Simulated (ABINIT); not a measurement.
Here is an ABINIT 10.8.3 (patched build) calculation.

File run.abi:

```
# Pseudopotentials
pp_dirpath "./"
pseudos "Ta.upf, Se.upf, S.upf"

# Structure
acell 3*1.0 Angstrom
rprim
     3.4333277683     0.0000000000     0.0000000000
    -1.7166638842     2.9733490669     0.0000000000
     0.0000000000     0.0000000000     6.3999500000
ntypat 3
znucl 73 34 16
natom 3
typat 1 2 3
xcart
     0.0000000000     0.0000000000     0.0678202702
     1.7166638843     0.9911163555     4.7609740046
    -0.0000000002     1.9822327114     1.5711557252 Angstrom

# Plane-wave basis
ecut 1170.089609 eV

# k points
kptopt 1
ngkpt 7 7 3
nshiftk 1
shiftk 0.0 0.0 0.0

# Exchange and correlation
ixc -116133

# Bands and occupations
nband 22
occopt 3
tsmear 0.00183747

# SCF cycle
nstep 100
tolvrs 1.0e-10

# Output
iomode 3
prtwf 0
prteig 0
prtebands 0
enunit 1
prtden 1
prtvha 1
prtvclmb 1
prtpot 1
prtelf 1
```

Potentials or basis: PseudoDojo NC SR PBEsol v0.4.1 standard.

Launch:

```sh
$ abinit run.abi > log 2>&1
```

Problem. Estimate the largest force.

Solution. 0.390 eV/Å.

Problem. Predict the band gap on the k mesh.

Solution. None (metal or under the smearing width).

Problem. Estimate the pressure.

Solution. -4.5 GPa.

Stress tensor (GPa, compression positive):
```
-4.52  0.00  0.00
 0.00 -4.52  0.00
 0.00  0.00 -4.36
```

Caveat: this functional lacks dispersion, which binds the layers, so the pressure and a relaxed spacing across them are unreliable. Spin-orbit coupling is left out, which matters for the levels of Ta.

Run time: the PBEsol single point behind this (3 atoms in its input) needed 84 s on one thread of Intel Xeon 6975P-C (Granite Rapids). The host was shared, so the time is rough.
